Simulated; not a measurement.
## TaS2 under changes of volume

One of the cells (20.191 Å³/atom); the others are scaled copies at fixed shape and fractional positions:

```
Ta S
1.0
     3.33852    0.00000    0.00000
    -1.66926    2.89124    0.00000
     0.00000    0.00000   12.55107
Ta S
2 4
Direct
  0.00000 0.00000 0.75000
  0.00000 0.00000 0.25000
  0.33333 0.66667 0.37347
  0.66667 0.33333 0.87347
  0.66667 0.33333 0.62653
  0.33333 0.66667 0.12653
```

The cell is a database's computed one.

* Program: an electronic-structure code
* Functional: PBEsol
* Potentials or basis: built-in PAW
* Cutoff: 420 eV (not typed: the program's choice for these potentials)
* k mesh: 9 × 9 × 3
* Occupations: fermi-dirac, width 0.05 eV
* Spin: spin-orbit coupling, no magnetisation

```csv
volume (Å³/atom),energy over the lowest point (meV/atom),pressure (GPa),largest force (eV/Å)
18.980,12.90,5.7,0.942
19.384,?,?,?
19.788,0.00,-0.3,0.238
20.191,4.09,-2.9,0.076
20.595,14.27,-5.1,0.367
20.999,29.92,-7.2,0.636
21.403,50.47,-9.0,0.886
```

Q: What does the run at 19.384 Å³/atom give?

A: Energy over the lowest point 2.68 meV/atom; pressure 2.5 GPa; largest force 0.576 eV/Å.

Worked out: A Birch-Murnaghan fit of order 3 (a polynomial in V^(-2/3)) to the other rows has its minimum at 19.74 Å³/atom with B0 = V·E''(V) = 133 GPa and B' = 4.3 at fixed shape and positions, which overstates the stiffness. It gives 2.67 meV/atom at 19.384 Å³/atom, against the run's 2.68, and -dE/dV = 2.5 GPa, against 2.5.

Energies are extrapolated to zero smearing.

Caveats: this functional lacks dispersion, which binds the layers, so the pressure and a relaxed spacing across them are unreliable; the PAW data sets come from PBE, with cores solved anew for the run's functional, which leaves a small shift of forces and pressure.

Cost: 7 timed runs behind this (PBEsol single point with spin-orbit coupling; inputs of 6 atoms) needed 18 to 28 s of wall time each (median 18 s), on 2 threads of Arm Neoverse V1. Launch command: `dft run input.yaml --threads 2 --pin off --max-ram 5120MiB --backend cpu --events-out ev --progress --plain --runs-dir out`. The hosts were shared, and the program was a development build.
